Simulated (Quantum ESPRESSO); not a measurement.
Wanted: the native input for a Quantum ESPRESSO 7.5 run.

- Task: single point
- Functional: PBE
- Potentials or basis: SSSP 1.3 efficiency PBE
- Cutoff: 748 eV
- Density cutoff: 5987 eV
- k mesh: 7 × 7 × 7
- Occupations: fermi-dirac, width 0.05 eV
- Spin: no spin polarisation
- Mixing beta: 0.5
- Most SCF iterations: 120
- SCF threshold: 6e-10 Ry

Crystal: LaCu2.

```
La Cu
1.0
     4.34500    0.00000    0.00000
    -2.17250    3.76288    0.00000
     0.00000    0.00000    3.81900
La Cu
1 2
Direct
  0.00000 0.00000 0.00000
  0.66667 0.33333 0.50000
  0.33333 0.66667 0.50000
```

These files were run (other wordings do the same):

pw.in

```
&CONTROL
  calculation = 'scf'
  prefix = 'pwscf'
  outdir = './tmp'
  pseudo_dir = './pseudo'
  tprnfor = .true.
  tstress = .true.
  disk_io = 'low'
/
&SYSTEM
  ibrav = 0
  nat = 3
  ntyp = 2
  ecutwfc = 55
  ecutrho = 440
  nbnd = 24
  occupations = 'smearing'
  smearing = 'fd'
  degauss = 0.00367493
/
&ELECTRONS
  conv_thr = 6d-10
  electron_maxstep = 120
  mixing_beta = 0.5
/
ATOMIC_SPECIES
La   138.9055 La.paw.z_11.atompaw.wentzcovitch.v1.2.upf
Cu    63.5460 Cu.paw.z_11.ld1.psl.v1.0.0-low.upf
CELL_PARAMETERS angstrom
   4.3450000000    0.0000000000    0.0000000000
  -2.1725000000    3.7628803794    0.0000000000
   0.0000000000    0.0000000000    3.8190000000
ATOMIC_POSITIONS crystal
La     0.0000000000    0.0000000000    0.0000000000
Cu     0.6666666667    0.3333333333    0.5000000000
Cu     0.3333333333    0.6666666667    0.5000000000
K_POINTS automatic
7 7 7 0 0 0
```

pp_density.in

```
&INPUTPP
  prefix = 'pwscf'
  outdir = './tmp'
  filplot = 'density.dat'
  plot_num = 0
/
&PLOT
  nfile = 1
  filepp(1) = 'density.dat'
  iflag = 3
  output_format = 6
  fileout = 'density.cube'
/
```

pp_potential.in

```
&INPUTPP
  prefix = 'pwscf'
  outdir = './tmp'
  filplot = 'potential.dat'
  plot_num = 11
/
&PLOT
  nfile = 1
  filepp(1) = 'potential.dat'
  iflag = 3
  output_format = 6
  fileout = 'potential.cube'
/
```

Potentials or basis: SSSP 1.3 efficiency PBE.

Run with:

```console
$ OMP_NUM_THREADS=1 pw.x -in pw.in > pw.out
$ OMP_NUM_THREADS=1 pp.x -in pp_density.in > pp_density.out
$ OMP_NUM_THREADS=1 pp.x -in pp_potential.in > pp_potential.out
```

Results of the run:

```json
{"Pressure": "0.5 GPa", "Band gap on the k mesh": "none (metal or under the smearing width)"}
```

Wall time 2.1 min on 1 thread of Arm Neoverse V1, with other jobs on the host, peak memory 0.69 GiB.
